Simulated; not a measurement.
LiInSi2O6 and a variant

Base: a COD entry whose atoms were relaxed with PBE, the cell held.

```
Li In Si O
1.0
     4.90350   -4.52750    0.00000
     4.90350    4.52750    0.00000
    -1.88429    0.00000    5.04244
Li In Si O
2 2 4 12
Direct
  0.75744 0.24256 0.25000
  0.24256 0.75744 0.75000
  0.10943 0.89057 0.25000
  0.89057 0.10943 0.75000
  0.21835 0.38794 0.27989
  0.61206 0.78165 0.22011
  0.78165 0.61206 0.72011
  0.38794 0.21835 0.77989
  0.03969 0.20690 0.16507
  0.79310 0.96031 0.33493
  0.96031 0.79310 0.83493
  0.20690 0.03969 0.66507
  0.12906 0.61731 0.37765
  0.38269 0.87094 0.12235
  0.87094 0.38269 0.62235
  0.61731 0.12906 0.87765
  0.33009 0.38202 0.03863
  0.61798 0.66991 0.46137
  0.66991 0.61798 0.96137
  0.38202 0.33009 0.53863
```

Sites (sets of like atoms) are named by element and the number of their first atom in this list.

Computed with an electronic-structure code: DFT, PBE, plane waves and PAW, scalar-relativistic, 420 eV cutoff, Γ-centred 4×4×4 k-points, Fermi–Dirac smearing 0.02 eV.

Gradients in 10²¹ V/m²:

| site | atoms | V_zz base | η base | V_zz variant | η variant |
| --- | --- | --- | --- | --- | --- |
| Li | 1, 2 | -0.27 | 0.21 | -0.27 | 0.22 |
| In | 3, 4 | -3.60 | 0.41 | -3.70 | 0.49 |
| Si5 | 5, 7 | -2.61 | 0.48 | -2.56 | 0.46 |
| Si6 | 6, 8 | -2.61 | 0.48 | -2.66 | 0.50 |
| O9 | 9, 11 | -5.65 | 0.79 | -5.67 | 0.78 |
| O10 | 10, 12 | -5.65 | 0.79 | -5.64 | 0.81 |
| O13 | 13, 15 | 7.13 | 0.36 | 7.05 | 0.39 |
| O14 | 14, 16 | 7.13 | 0.36 | 7.23 | 0.34 |
| O17 | 17, 19 | 9.21 | 0.19 | 9.23 | 0.19 |
| O18 | 18, 20 | 9.21 | 0.19 | 9.18 | 0.18 |

(1) Which change was made?
A. atom 4 (In) moved by 0.05 Å along (0.000, 0.050, 0.000) Å
B. xy engineering shear strain of -1 %, ions relaxed
C. volume scaled by 0.98, ions relaxed
D. x and y compressed by 3 %, ions relaxed

## Answers

(1) B. It leaves 10 symmetry-distinct sites where the base has 6, which no other option does. The largest change of V_zz is on O14, from 7.13 to 7.23. The whole tensor moves most on In, by 0.89 along its most changed direction. In per cent, |V_zz| changes by +3 on In, -2 to +2 on Si, -1 to +1 on O (all sites that start above 0.5).

Without spin–orbit coupling (the program notes it for In) the gradients can shift by some per cent, and by up to a factor of two, as the program warns. With these PAW files V_zz is typically within 2 to 3 % of all-electron values, but misses above 10 % occur on Li.
For the base: At this cell the principal stresses reach 5 GPa in size with PBE, which can matter for small gradients.

Run times: 5 timed runs behind this (inputs of 20 atoms) took 15 to 88 s of wall time each (median 46 s), on 4 threads of Intel Xeon Platinum 8259CL (Skylake/Cascade Lake). Launch command: `dft run input.yaml --threads 4 --pin off --max-ram 8192MiB --backend cpu --events-out ev --progress --plain --runs-dir out`. The hosts were shared, and the program was a development build.
